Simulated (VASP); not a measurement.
Wanted: the native input for a VASP 6.6.1 run.

```yaml
Task: optical spectrum
Functional: PBE
Potentials_or_basis: VASP PAW PBE potentials, release 64 (Ta_pv, C)
Cutoff: 520 eV
k_mesh: 10 × 10 × 10
Occupations: gaussian, width 0.02 eV
Spin: no spin polarisation
Further_INCAR_settings: ALGO = Normal; EDIFF = 1e-06; NBANDS = 40
```

The structure of TaC lies in POSCAR:

```
TaC
1.0
    0.0000000000      2.2230000000      2.2230000000
    2.2230000000      0.0000000000      2.2230000000
    2.2230000000      2.2230000000      0.0000000000
Ta C
1 1
Direct
    0.0000000000      0.0000000000      0.0000000000
    0.5000000000      0.5000000000      0.5000000000
```

These files were run (other wordings do the same):

INCAR

```
SYSTEM = TaC
  PREC = Accurate
  ENCUT = 520
  EDIFF = 1E-6
  ISMEAR = 0
  SIGMA = 0.02
  LREAL = .FALSE.
  LASPH = .TRUE.
  NELM = 80
  ALGO = Normal
  ISIF = 2
  LWAVE = .FALSE.
  LCHARG = .FALSE.
  GGA = PE
  LOPTICS = .TRUE.
  NBANDS = 40
  NEDOS = 2000
  CSHIFT = 0.1
```

KPOINTS

```
regular mesh
0
G
  10 10 10
  0 0 0
```

Potentials or basis: VASP PAW PBE potentials, release 64 (Ta_pv, C).

The run is started by

```console
$ cat potpaw_PBE.64/Ta_pv/POTCAR potpaw_PBE.64/C/POTCAR > POTCAR
$ mpirun -np 1 vasp_std > vasp.out
```

It gave:

The pressure is 7.3 GPa. The band gap on the k mesh is none (metal or under the smearing width).

Caveat: spectra need much finer meshes, so this one isn't converged; independent-particle spectra lack excitons; the intraband (Drude) part of a metal's response may be missing.

Run time: 16 s on 1 thread of Intel(R) Xeon(R) Platinum 8559C (Emerald Rapids) (shared host), peak memory 0.18 GiB.
